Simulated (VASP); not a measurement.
# GaSb: self-consistent run

GaSb, Imm2 (no. 44), 2 atoms in the cell. R2SCAN, spin-orbit coupling; PAW potentials Sb, Ga_d (PBE set).

The cell is changed on purpose: last atom moved by 0.08 Å along z, cell strained by +1.5% along z.

What the run is for: energy.

## Input

INCAR:
```
SYSTEM = GaSb
METAGGA = R2SCAN
LSORBIT = .True.
MAGMOM = 0 0 0 0 0 0
LORBIT = 11
ISMEAR = 0
SIGMA = 0.03
LWAVE = .False.
LCHARG = .False.
ISIF = 2
PREC = Accurate
LASPH = .True.
LREAL = .False.
ALGO = Normal
EDIFF = 1E-6
NELM = 200
GGA_COMPAT = .False.
ENCUT = 640
EFERMI = MIDGAP
LMIXTAU = .True.
KPAR = 8
NBANDS = 38
```

KPOINTS:
```
Automatic mesh
0
Gamma
  10 10 10
  0 0 0
```

POSCAR:
```
GaSb
1.0
    0.0000000000      3.0590000000      3.1048850000
    3.0590000000      0.0000000000      3.1048850000
    3.0590000000      3.0590000000      0.0000000000
Sb Ga
1 1
Direct
    0.7500000000      0.7500000000      0.7500000000
    0.0130761700      0.0130761700     -0.0130761700
```

Commands:
```
cat potpaw_PBE.64/Sb/POTCAR potpaw_PBE.64/Ga_d/POTCAR > POTCAR
mpirun -np 8 vasp_ncl > vasp.out
```

## Result

- Pressure (GPa): -0.14
- Gap on the mesh (eV): 0.066
- Fermi level (eV): 4.904

Levels at the zone centre (eV from the valence top there):

| 1 | 2 | 3 | 4 | 5 | 6 |
|---|---|---|---|---|---|
| -0.256 | -0.256 | 0.000 | 0.000 | 0.066 | 0.066 |

The largest force is 0.649 eV/A.

VASP 6.6.1 took 2688 s on 8 cores (Intel Xeon Platinum 8259CL @ 2.50GHz (Skylake/Cascade Lake)), a shared host.
